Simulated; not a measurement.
Input and command of a calculation (plane waves; scalar-relativistic PAW potentials unless the input names others):

```yaml
crystal:
  lattice:
    - [4.0125456554, 0.0, 0.0]
    - [-2.0062728277, 3.4749664715, 0.0]
    - [0.0, 0.0, 26.3715170691]
  atoms:
    - { symbol: As, position: [0.0, 0.0, 0.3223174449] }
    - { symbol: Al, position: [0.3333333334, 0.6666666667, 0.3533758573] }
    - { symbol: As, position: [0.3333333334, 0.6666666667, 0.4465510944] }
    - { symbol: Al, position: [0.6667630861, 0.3335261722, 0.4783394155] }
    - { symbol: As, position: [0.6675219413, 0.3350438827, 0.570633261] }
    - { symbol: Al, position: [0.0009195362, 0.0018390725, 0.60444296] }
    - { symbol: Br, position: [0.0001089416, 0.0002178831, 0.6899269828], spin: 1.0 }
basis:
  ecutwfc: 420
kpoints:
  mp_grid: { grid: [9, 9, 1] }
hamiltonian:
  xc: gga
scf:
  occupations: { method: gaussian, width: 0.05 }
  max_iter: 60
output:
  forces: true
  eigenvalues: true
magnetization:
  spin_polarized: true
efield:
  axis: 3
  dipole_correction: true
  ramp_width: 0.04
```

```bash
dft run input.yaml --threads 2 --pin off --max-ram 5120MiB --backend cpu --events-out ev --progress --plain --runs-dir out
```

Problem. Will this input run?

Solution. The program refuses it, because of an unknown functional (hamiltonian.xc: "pbesol" → "gga"). With the sound run's settings it is accepted.

Abridged log:
```
Error: YAML parse error: error: line 19 column 7: hamiltonian.xc: unknown variant `gga`, expected one of `lda`, `lda-pw`, `pw92`, `pbe`, `pbesol`, `rpbe`, `revpbe`, `blyp`, `pbe0`, `revpbe0`, `b3lyp`, `b3lyp5`, `hse06`, `wpbeh`, `hiss`, `lc_wpbe`, `cam_b3lyp`, `hf`, `r2scan`, `r2scanh`, `r2scan0`, `r2scan50`
  --> <input>:19:7
   |
17 |   mp_grid: { grid: [9, 9, 1] }
18 | hamiltonian:
19 |   xc: gga
   |       ^ hamiltonian.xc: unknown variant `gga`, expected one of `lda`, `lda-pw`, `pw92`, `pbe`, `pbesol`, `rpbe`, `revpbe`, `blyp`, `pbe0`, `revpbe0`, `b3lyp`, `b3lyp5`, `hse06`, `wpbeh`, `hiss`, `lc_wpbe`, `cam_b3lyp`, `hf`, `r2scan`, `r2scanh`, `r2scan0`, `r2scan50`
20 | scf:
21 |   occupations: { method: gaussian, width: 0.05 }
   |
```